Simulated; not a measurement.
# One structure, 3 elements: Al3Ni2, Al3Pd2, Al3Pt2

Plane-wave DFT with scalar-relativistic PAW potentials, cutoff 420 eV, Γ-centred meshes chosen by cell and gap, Gaussian smearing with energies taken to zero width. Every cell was relaxed (cell and atoms) in a run of its own, within the symmetry of its start. Functional: PBE.

All members share space group P-3m1 and the same sites; only the element on one set of sites changes (Ni, Pd, Pt). Members needn't be the stable form of their composition. Energies over the elements, where given, are against the elements' standard states in the same functional (H₂, N₂, O₂ and halogens uncorrected, Hg as a solid). The first member:

Space group P-3m1 (No. 164). a = 4.043 Å, b = 4.043 Å, c = 4.905 Å, α = 90.00°, β = 90.00°, γ = 120.00°
```tsv
atom	site	symmetry	x	y	z
Al	1a	-3m.	0.0000	0.0000	0.0000
Al	2d	3m.	0.3333	0.6667	0.6476
Ni	2d	3m.	0.3333	0.6667	0.1466
```

| compound | V (Å³/atom) | a (Å) | c (Å) | energy over elements (eV/atom) |
| --- | --- | --- | --- | --- |
| Al3Ni2 | 13.89 | 4.043 | 4.905 | -0.612 |
| Al3Pt2 | 16.30 | 4.240 | 5.234 | -0.983 |

Question: Predict the member with Pd.

Answer: V (Å³/atom) 16.26, a (Å) 4.249, c (Å) 5.200, energy over elements (eV/atom) -0.764. Interpolating linearly in period between Ni and Pt would give 15.09 Å³/atom (7.2 % too small), with -0.797 eV/atom over the elements. Over the whole series the volume grows at each step down the group; all are metallic on the mesh; binding against the elements strengthens. Pt is hardly larger than Pd here (16.30 against 16.26 Å³/atom), as one expects from the lanthanide contraction and relativistic shrinking of 6s.

Spin-orbit coupling is left out, which matters for the bands of heavy elements. Spin polarisation was left out, and a magnetic state may lie lower.

Cost: 7 timed runs behind this took 1.9 to 69 s of wall time each (median 17 s), on one thread of Arm Neoverse V1 or Intel Xeon 6975P-C (Granite Rapids), where recorded. Launch command of the longest: `dft run input.yaml --threads 1 --pin off --max-ram 2560MiB --backend cpu --events-out ev --progress --plain --runs-dir out`. Some hosts were shared, so the times are rough. The program was a development build.
